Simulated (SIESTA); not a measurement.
## Nd2O3 under changes of volume

One of the cells (15.434 Å³/atom); the others are scaled copies at fixed shape and fractional positions:

```
CELL_PARAMETERS angstrom
3.84716 0.00000 0.00000
-1.92358 3.33174 0.00000
0.00000 0.00000 6.02042
ATOMIC_POSITIONS crystal
Nd 0.33333 0.66667 0.24786
Nd 0.66667 0.33333 0.75214
O 0.00000 0.00000 0.00000
O 0.33333 0.66667 0.64516
O 0.66667 0.33333 0.35484
```

The cell is a database's computed one.

```yaml
Program: SIESTA 5.4.2
Functional: LDA
Potentials_or_basis: PseudoDojo 0.4 standard with PseudoDojo 3+ lanthanides (4f in the core) (PBE and LDA files)
Basis: DZP (energy shift 0.003 Ry; two zetas on semicore shells)
Grid_cutoff: 800 Ry
Energy_shift: 0.003 Ry
k_mesh: 6 × 6 × 4
Occupations: fermi-dirac, width 0.05 eV
Spin: collinear spin, ferromagnetic start
Starting_moments: "[3.0, 3.0, 0.0, 0.0, 0.0] μB"
```

| volume (Å³/atom) | energy over the lowest point (meV/atom) | pressure (GPa) | gap on the mesh (eV) | largest force (eV/Å) |
| --- | --- | --- | --- | --- |
| 14.508 | ? | ? | ? | ? |
| 14.816 | 2.02 | 2.8 | 3.70 | 0.450 |
| 15.125 | 0.00 | -0.7 | 3.67 | 0.268 |
| 15.434 | 4.29 | -3.7 | 3.65 | 0.097 |
| 15.742 | 14.22 | -6.5 | 3.62 | 0.059 |
| 16.051 | 29.21 | -9.0 | 3.60 | 0.208 |
| 16.360 | 48.70 | -11.2 | 3.57 | 0.345 |

Task: What does the run at 14.508 Å³/atom give?

Result: Energy over the lowest point 11.02 meV/atom; pressure 6.6 GPa; gap on the mesh 3.72 eV; largest force 0.645 eV/Å.

Worked out: A Birch-Murnaghan fit of order 3 (a polynomial in V^(-2/3)) to the other rows has its minimum at 15.06 Å³/atom with B0 = V·E''(V) = 164 GPa and B' = 4.6 at fixed shape and positions, which overstates the stiffness. It gives 11.11 meV/atom at 14.508 Å³/atom, against the run's 11.02, and -dE/dV = 6.7 GPa, against 6.6. A straight line through the other rows of the gap, of slope -1.28 eV per unit of ln V, extrapolates to 3.73 eV, against the run's 3.72.

Energies are extrapolated to zero smearing.

Caveats: the magnetic or orbital state may not be the lowest; the potentials were made for another functional, which shifts forces and pressure; spin-orbit coupling is left out, which moves the levels of the heavy elements; the 4f electrons are frozen in the core as for a trivalent ion, so they carry no moment and show no levels; the basis of atomic orbitals isn't converged, which shifts pressures, moduli and gaps.

A mesh can miss the band edges.

Time and hardware: 7 timed runs behind this (LDA single point; inputs of 5 atoms) took 4.4 to 5.5 min of wall time each (median 4.6 min), on one thread of Arm Neoverse V2. Launch command of the longest: `siesta Nd2O3.fdf > Nd2O3.out 2>&1`. The hosts were shared, so the times are rough.
